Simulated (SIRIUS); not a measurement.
Input of a SIRIUS 7.10.0 run:

The input sirius.json:

```json
{
  "control": {
    "processing_unit": "cpu",
    "verbosity": 2,
    "num_bands_to_print": 31,
    "print_forces": true,
    "print_stress": true
  },
  "parameters": {
    "electronic_structure_method": "pseudopotential",
    "xc_functionals": ["XC_GGA_X_PBE", "XC_GGA_C_PBE"],
    "gk_cutoff": 11.5,
    "pw_cutoff": 23.0,
    "ngridk": [7, 7, 5],
    "shiftk": [0, 0, 0],
    "smearing": "fermi_dirac",
    "smearing_width": 0.0018374661,
    "num_bands": 31,
    "num_mag_dims": 0,
    "num_dft_iter": 100,
    "energy_tol": 1e-08,
    "density_tol": 1e-06
  },
  "iterative_solver": {
    "type": "davidson",
    "min_tolerance": 1e-09,
    "tolerance_scale": [0.1, 0.25]
  },
  "mixer": {
    "type": "anderson",
    "beta": 0.7,
    "max_history": 8
  },
  "settings": {
    "tol_ne": 1e-10,
    "pseudo_grid_cutoff": 6.5
  },
  "unit_cell": {
    "lattice_vectors": [
      [3.125837556718, -4.425007259863, 0.0],
      [3.125837556718, 4.425007259863, 0.0],
      [0.0, 0.0, 7.865839484843]
    ],
    "atom_coordinate_units": "lattice",
    "atom_types": ["Ta", "Ru"],
    "atom_files": {
      "Ru": "Ru.json",
      "Ta": "Ta.json"
    },
    "atoms": {
      "Ta": [
        [0.5, 0.5, 0.5]
      ],
      "Ru": [
        [0.0, 0.0, 0.0]
      ]
    }
  }
}
```

Potentials or basis: PseudoDojo 0.4 PBE stringent (scalar relativistic).

The run is started by

```sh
$ upf_to_json Ru.upf
$ upf_to_json Ta.upf
$ OMP_NUM_THREADS=1 sirius.scf --input=sirius.json --output=out.json --task=0
```

(1) What does it give for the pressure?

(2) What does it give for the band gap on the k mesh?

Results:

(1) -0.5 GPa.

(2) none (metal or under the smearing width).

The PBE single point behind this (2 atoms in its input) took 3.5 min on one thread of Arm Neoverse V2. The host was shared with other jobs.
